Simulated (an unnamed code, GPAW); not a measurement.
## A script for Bi$_{2}$O$_{3}$ (GLLB-SC)

These are simulated results from GPAW 26.7.0, not measurements. The cell began as a database structure and was relaxed with r2SCAN+rVV10 in plane waves (unnamed code). All runs are without spin polarisation.

The symmetry is P-3m1 (No. 164, trigonal); conventional cell a = 3.851 Å, c = 5.895 Å, 15.14 Å³ an atom. Bi has 7 O at 2.29–2.65 Å; O has 4 Bi at 2.29–2.34 Å; O has 6 Bi at 2.65 Å.

GLLB-SC is a model potential. Its fundamental gap is the Kohn-Sham gap plus a derivative discontinuity, which the script evaluates at the band edges among the listed k points. Its total energy isn't variational and serves nothing here.

Input script:

```python
import json
from ase import Atoms
from gpaw import GPAW, PW, FermiDirac

atoms = Atoms(['Bi', 'Bi', 'O', 'O', 'O'],
              cell=[[3.85111401, 0.0, 0.0], [-1.925557, 3.33516256, 0.0], [0.0, 0.0, 5.8954446]],
              scaled_positions=[[0.666666667, 0.333333333, 0.756717153], [0.333333333, 0.666666667, 0.243282847], [0.666666667, 0.333333333, 0.368501016], [0.333333333, 0.666666667, 0.631498984], [0.0, 0.0, 0.0]],
              pbc=True)
calc = GPAW(mode=PW(400), xc='GLLBSC', kpts={'size': (6, 6, 4), 'gamma': True},
            occupations=FermiDirac(0.02), maxiter=100, legacy_gpaw=True, txt='gpaw.txt')
atoms.calc = calc
res = {'energy': atoms.get_potential_energy(force_consistent=True)}
res['electrons'] = calc.get_number_of_electrons()
res['k'] = calc.get_ibz_k_points().tolist()
res['levels'] = [calc.get_eigenvalues(kpt=i).tolist() for i in range(len(res['k']))]
points = [[0.0, 0.0, 0.0], [0.5, 0.0, 0.0], [0.333333, 0.333333, 0.0], [0.0, 0.0, 0.5], [0.5, 0.0, 0.5], [0.333333, 0.333333, 0.5], [0.0, 0.5, 0.0], [0.0, 0.5, 0.5]]
bands = calc.fixed_density(kpts=points, symmetry='off', nbands=round(res['electrons']) // 2 + 6, convergence={'bands': -2}, txt='bands.txt')
res['points'] = [bands.get_eigenvalues(kpt=i).tolist() for i in range(len(points))]
homo, lumo = bands.get_homo_lumo()
potential = calc.hamiltonian.xc.response.calculate_discontinuity_potential(homo, lumo)
res['discontinuity'] = bands.hamiltonian.xc.response.calculate_discontinuity(potential)
json.dump(res, open('results.json', 'w'))
print('free energy (eV):', round(res['energy'], 5))
```

Command: `python run.py`.

The log gpaw.txt, trimmed of paths, versions and times, then the last line on the terminal. An iter line gives the energy in eV and the logarithms of the changes of orbitals (plane waves alone) and density (c: converged):

```
___ ___ ___ _ _ _
 |   |   |_  | | | |

 | | | | | . | | | |

 |__ |  _|___|_____|  26.7.0
 |___|_|

Input parameters:
  kpts: {gamma: True,
         size: (6, 6, 4)}
  maxiter: 100
  mode: {ecut: 400.0,
         name: pw}
  occupations: {fixmagmom: False,
                name: fermi-dirac,
                width: 0.02}
  xc: GLLBSC

System changes: positions, numbers, cell, pbc, initial_charges, initial_magmoms

Initialize ...

species:
  Bi:
    name:    Bismuth
    Z:       83.0
    valence: 15
    core:    68
    charge:  0.0  # [|e|]
    compensation charges:
      type: gauss
      rc: 0.38  # [Å]
      lmax: 2
    cutoffs:
      filter: 2.23  # [Å]
      core: 2.33  # [Å]
    projectors
    | kind |    occ | energy [eV] | rcut [Å] |

    |------|--------|-------------|----------|

    |   6s |  2.000 |     -15.926 |    1.286 |

    |   6p |  3.000 |      -6.531 |    1.275 |

    |   5d | 10.000 |     -28.645 |    1.349 |

    |    s |        |      11.285 |    1.286 |

    |    p |        |      20.681 |    1.275 |

    |    d |        |      -1.433 |    1.349 |

    Using partial waves for Bi as LCAO basis

  O:
    name:    Oxygen
    Z:       8.0
    valence: 6
    core:    2
    charge:  0.0  # [|e|]
    compensation charges:
      type: gauss
      rc: 0.21  # [Å]
      lmax: 2
    cutoffs:
      filter: 1.17  # [Å]
      core: 0.83  # [Å]
    projectors
    | kind |    occ | energy [eV] | rcut [Å] |

    |------|--------|-------------|----------|

    |   2s |  2.000 |     -28.986 |    0.688 |

    |   2p |  4.000 |     -13.358 |    0.598 |

    |    s |        |      -1.774 |    0.688 |

    |    p |        |      13.853 |    0.598 |

    |    d |        |       0.000 |    0.619 |

    Using partial waves for O as LCAO basis

Reference energy: -1175497.545777  # eV

Spin-paired calculation

Convergence criteria:
 Maximum [total energy] change in last 3 cyles: 0.0005 eV / valence electron
 Maximum integral of absolute [dens]ity change: 0.0001 electrons / valence electron
 Maximum integral of absolute [eigenst]ate change: 4e-08 eV^2 / valence electron
 Maximum number of scf [iter]ations: 100
 (Square brackets indicate name in SCF output, whereas a 'c' in
 the SCF output indicates the quantity has converged.)

Symmetries present (total): 2

  ( 1  0  0)  (-1  0  0)
  ( 0  1  0)  ( 0 -1  0)
  ( 0  0  1)  ( 0  0 -1)

144 k-points: 6 x 6 x 4 Monkhorst-Pack grid + [1/12,1/12,1/8]
76 k-points in the irreducible part of the Brillouin zone
       k-points in crystal coordinates                weights
   0:     0.00000000    0.00000000    0.00000000          1/144
   1:     0.00000000    0.00000000    0.25000000          2/144
   2:     0.00000000    0.00000000    0.50000000          1/144
   3:     0.00000000    0.16666667   -0.25000000          2/144
   4:     0.00000000    0.16666667    0.00000000          2/144
   5:     0.00000000    0.16666667    0.25000000          2/144
   6:     0.00000000    0.16666667    0.50000000          2/144
   7:     0.00000000    0.33333333   -0.25000000          2/144
   8:     0.00000000    0.33333333    0.00000000          2/144
   9:     0.00000000    0.33333333    0.25000000          2/144
          ...
  75:     0.50000000    0.50000000    0.50000000          1/144

Wave functions: Plane wave expansion
  Cutoff energy: 400.000 eV
  Number of coefficients (min, max): 1362, 1399
  Pulay-stress correction: 0.000000 eV/Ang^3 (de/decut=0.000000)
  Using FFTW library
  ScaLapack parameters: grid=1x1, blocksize=None
  Wavefunction extrapolation:
    Improved wavefunction reuse through dual PAW basis

Occupation numbers: Fermi-Dirac:
  width: 0.0200  # eV

Eigensolver
   Davidson(niter=2)

Densities:
  Coarse grid: 18*18*28 grid
  Fine grid: 36*36*56 grid
  Total Charge: 0.000000

Density mixing:
  Method: separate
  Backend: msr1
  Linear mixing parameter: 0.05
  old densities: 10
  Width of damping distribution: 1.1
  Damping of long wavelength oscillations: 20

Hamiltonian:
  XC and Coulomb potentials evaluated on a 36*36*56 grid
  Using the GLLBSC Exchange-Correlation functional
  External potential:
    NoExternalPotential

XC parameters: GLLBSC functional being used consists of
  -----------------------------------------------------------------------
  | Weight | Module     | Description                                   |

  -----------------------------------------------------------------------
  |  1.000 | SCREENING  | GGA_X_PBE_SOL with 2 nearest neighbor stencil |

  |  1.000 | RESPONSE   | eps=0.0500 eV                                 |

  |  1.000 | XC         | GGA_C_PBE_SOL with 2 nearest neighbor stencil |

  -----------------------------------------------------------------------

Total number of cores used: 1

Number of atoms: 5
Number of atomic orbitals: 30
Number of bands in calculation: 30
Number of valence electrons: 48
Bands to converge: occupied

... initialized

Initializing position-dependent things.

Density initialized from atomic densities
Creating initial wave functions:
  30 bands from LCAO basis set
Positions:
   0 Bi     1.925557    1.111721    4.461184    ( 0.0000,  0.0000,  0.0000)
   1 Bi     0.000000    2.223442    1.434261    ( 0.0000,  0.0000,  0.0000)
   2 O      1.925557    1.111721    2.172477    ( 0.0000,  0.0000,  0.0000)
   3 O      0.000000    2.223442    3.722967    ( 0.0000,  0.0000,  0.0000)
   4 O      0.000000    0.000000    0.000000    ( 0.0000,  0.0000,  0.0000)

Unit cell:
           periodic     x           y           z      points  spacing
  1. axis:    yes    3.851114    0.000000    0.000000    18     0.1853
  2. axis:    yes   -1.925557    3.335163    0.000000    18     0.1853
  3. axis:    yes    0.000000    0.000000    5.895445    28     0.2106

  Lengths:   3.851114   3.851114   5.895445
  Angles:   90.000000  90.000000 120.000000

Effective grid spacing dv^(1/3) = 0.2028

iter:   1   -38.708152
iter:   2   -35.824901   -1.25  -0.90
iter:   3   -26.752664   -0.88  -0.94
iter:   4   -26.511310   -1.99  -1.37
iter:   5   -26.315913   -2.68  -1.48
iter:   6   -25.611931   -2.25  -1.62
iter:   7   -25.502578   -3.23  -2.24
iter:   8   -25.412691   -3.25  -2.52
iter:   9   -25.523269   -3.78  -2.36
iter:  10   -25.505825   -4.81  -3.05
iter:  11   -25.491520   -5.26  -3.25
iter:  12   -25.516816   -5.28  -3.26
iter:  13   -25.512729   -6.43  -3.74
iter:  14   -25.510374c  -6.61  -4.06c
iter:  15   -25.510409c  -7.54c -4.40c

Converged after 15 iterations.

Energy contributions relative to reference atoms: (reference = -1175497.545777)

Kinetic:       +114.920338
Potential:      -98.066741
External:        +0.000000
XC:             -39.424515
Entropy (-ST):   +0.000000
Local:           -2.939491
SIC:             +0.000000
--------------------------
Free energy:    -25.510409
Extrapolated:   -25.510409

GLLBSC response reference energy: 6.11450 eV (from HOMO)

Showing only first 2 kpts
 Kpt  Band  Eigenvalues  Occupancy
  0    22      3.96876    2.00000
  0    23      5.75927    2.00000
  0    24      8.97046    0.00000
  0    25     11.15225    0.00000

  1    22      4.24644    2.00000
  1    23      5.64563    2.00000
  1    24      8.60487    0.00000
  1    25     10.44798    0.00000

Fermi level: 7.05658

Gap: 1.805 eV
Transition (v -> c):
  (s=0, k=73, n=23, [0.50, 0.50, 0.00]) -> (s=0, k=13, n=24, [0.00, 0.50, 0.50])
Direct/indirect transitions are different
Direct gap: 2.113 eV
Transition at: (s=0, k=13, n=23, [0.00, 0.50, 0.50])

free energy (eV): -25.51041
```

The gap in the log is over the mesh alone; results.json adds the listed points. GLLB-SC gives a gap of 2.48 eV (1.805 eV Kohn-Sham over the listed points plus 0.672 eV discontinuity). On the same cell, plane-wave PBE (unnamed code, 12×12×4 k points and the special points) gives a gap of 1.13 eV and r2SCAN a gap of 1.48 eV; on shared hosts these took about 8.3 and 21 core-seconds on the 5-atom cell. Spin-orbit coupling, left out in all these runs, can cut or reorder the gap by tenths of an eV, up to about 1 eV with Pb or Bi.

Spin-orbit coupling is left out; in compounds of Pb, Bi, Tl or Hg it can lower a gap by up to about 1 eV, split its edges or invert the bands.
